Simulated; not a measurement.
## CaZn2Sb2: equation of state with PBEsol

The system is CaZn2Sb2.

```
Sb Zn Ca
1.0
     4.44100    0.00000    0.00000
    -2.22050    3.84602    0.00000
     0.00000    0.00000    7.46400
Sb Zn Ca
2 2 1
Direct
  0.66667 0.33333 0.74290
  0.33333 0.66667 0.25710
  0.66667 0.33333 0.36930
  0.33333 0.66667 0.63070
  0.00000 0.00000 0.00000
```

```
Program             : unnamed code
Task                : equation of state
Functional          : PBEsol
Potentials or basis : built-in PAW
Cutoff              : 420 eV
Density cutoff      : 1680 eV
k mesh              : 7 × 7 × 4
Occupations         : fermi-dirac, width 0.05 eV
Spin                : no spin polarisation
```

| Property | Result |
| --- | --- |
| Equilibrium volume | 24.78 Å³/atom |
| Bulk modulus at fixed shape and positions | 54 GPa |
| Pressure derivative of the bulk modulus | 4.5 |

Energy against volume, from the lowest point:
```
volume (Å³/atom)  energy (meV/atom)
          23.967               4.49
          24.477               0.37
          24.987               0.00
          25.497               3.00
          26.007               9.01
          26.517              17.70
          27.027              28.80
```

All runs of the series together: 24 s on 2 threads of Intel(R) Xeon(R) 6975P-C (Granite Rapids) (shared host).

Caveat: the cell was scaled at fixed shape and fractional positions, which overstates the stiffness of a crystal with free parameters, most of all of layers and chains. Spin-orbit coupling is left out, which matters for the levels of Sb.
